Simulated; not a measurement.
## Step by step: TlI, relaxation of cell and atoms

All numbers below come from DFT, LDA, all-electron LAPW, scalar-relativistic.

Command: `dft run input.yaml --threads 1 --pin off --max-ram 2048MiB --backend cpu --events-out ev --progress --plain --runs-dir out` The run took 21 s on 1 thread of Arm Neoverse V2, on a shared host.

```yaml
crystal:
  lattice:
    - [4.2532431772, 0.0, 0.0]
    - [0.0, 4.2532431772, 0.0]
    - [0.0, 0.0, 4.2532431772]
  atoms:
    - { symbol: Tl, position: [0.0, 0.0, 0.0] }
    - { symbol: I, position: [0.5, 0.5, 0.5] }
kpoints:
  mp_grid: { grid: [6, 6, 6] }
scf:
  occupations: { method: fermi_dirac, width: 0.02 }
hamiltonian:
  xc: lda
  pseudopotentials: { kind: all_electron, lapw: { basis_error: 0.001 } }
output:
  forces: true
  stress: true
relax:
  f_tol: 0.005
  max_steps: 80
  cell: {}
```

Spin–orbit coupling is left out, though it moves levels of the heavy atoms by tenths of an eV or more.

The cell comes from COD entry 9008795, which wasn't checked; take it as a given geometry. The listed cell was then made from it by scaling, straining or moving an atom.

Each frame lists the cell vectors (Å), then Cartesian positions (Å); symmetry keeps all forces zero. Free energies count from the first step, -743964.8618 eV.

The walk took 6 evaluations in all; steps that aren't listed are left out.

Step 1: E = 0.0 meV, P = -2.70 GPa

```
cell 4.2532 0.0000 0.0000 0.0000 4.2532 0.0000 0.0000 0.0000 4.2532
Tl    0.0000    0.0000    0.0000
I     2.1266    2.1266    2.1266
```

Step 2: E = -72.3 meV, P = -1.53 GPa

```
cell 4.1525 0.0000 0.0000 0.0000 4.1525 0.0000 0.0000 0.0000 4.1525
Tl    0.0000    0.0000    0.0000
I     2.0762    2.0762    2.0762
```

Step 3:

```
cell 4.0335 0.0000 0.0000 0.0000 4.0335 0.0000 0.0000 0.0000 4.0335
Tl    0.0000    0.0000    0.0000
I     2.0167    2.0167    2.0167
```

Step 4: E = -95.0 meV, P = -0.09 GPa

```
cell 4.0689 0.0000 0.0000 0.0000 4.0689 0.0000 0.0000 0.0000 4.0689
Tl    0.0000    0.0000    0.0000
I     2.0344    2.0344    2.0344
```

Problem. Give the energy, pressure of step 3.

Solution. E = -91.8 meV, P = 0.69 GPa
```
Tl    0.0000    0.0000    0.0000
I     2.0167    2.0167    2.0167
```

Problem. How does the relaxation end?

Solution. It converges, with a = 4.065 Å, b = 4.065 Å, c = 4.065 Å, α = 90.00°, β = 90.00°, γ = 90.00° (conventional cell, space group Pm-3m). The last solve (on a basis chosen afresh for the final cell, so its energy is not quite comparable) gives E = -95.0 meV, P = 0.00 GPa:
```
cell 4.0648 0.0000 0.0000 0.0000 4.0648 0.0000 0.0000 0.0000 4.0648
Tl    0.0000    0.0000    0.0000
I     2.0324    2.0324    2.0324
```
